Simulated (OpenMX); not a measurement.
## CrTe2: equation of state with PBE

The system is CrTe2.

```
Te Cr
1.0
     3.86326    0.00000    0.00000
    -1.93163    3.34568    0.00000
     0.00000    0.00000    6.19955
Te Cr
2 1
Cartesian
  1.9316 1.1152 4.6365
  0.0000 2.2305 1.5631
  0.0000 0.0000 3.0998
```

The cell is a database's computed one.

```yaml
Program: OpenMX 3.8.5
Task: equation of state
Functional: PBE
Potentials_or_basis: OpenMX 2013 PBE set, Te7.0-s3p2d2f1, Cr6.0-s3p2d2, fixed grid of 45 × 45 × 84 points
k_mesh: 9 × 9 × 5
Occupations: fermi-dirac, width 0.05 eV
Spin: collinear spin, ferromagnetic start
Starting_moments: "[0.0, 0.0, 3.0] μB"
```

```
Equilibrium volume                        : 27.01 Å³/atom
Bulk modulus at fixed shape and positions : 60 GPa
Pressure derivative of the bulk modulus   : 4.8
```

Energy against volume, from the lowest point:
| volume (Å³/atom) | energy (meV/atom) |
| --- | --- |
| 25.108 | 28.56 |
| 25.642 | 14.01 |
| 26.176 | 4.82 |
| 26.710 | 0.29 |
| 27.244 | 0.00 |
| 27.779 | 3.51 |
| 28.313 | 10.31 |

Caveat: the basis has few d functions beyond the semicore shells, which can make volumes several per cent too large; volumes in these bases differ from converged ones by about 1 %, for some elements by several; the cell was scaled at fixed shape and fractional positions, which overstates the stiffness of a crystal with free parameters, most of all of layers and chains; this functional lacks dispersion, which binds the layers, so the pressure and a relaxed spacing across them are unreliable; the basis of atomic orbitals isn't converged, which shifts pressures, moduli and gaps. The run has no spin-orbit coupling, so splittings on Te are missing.
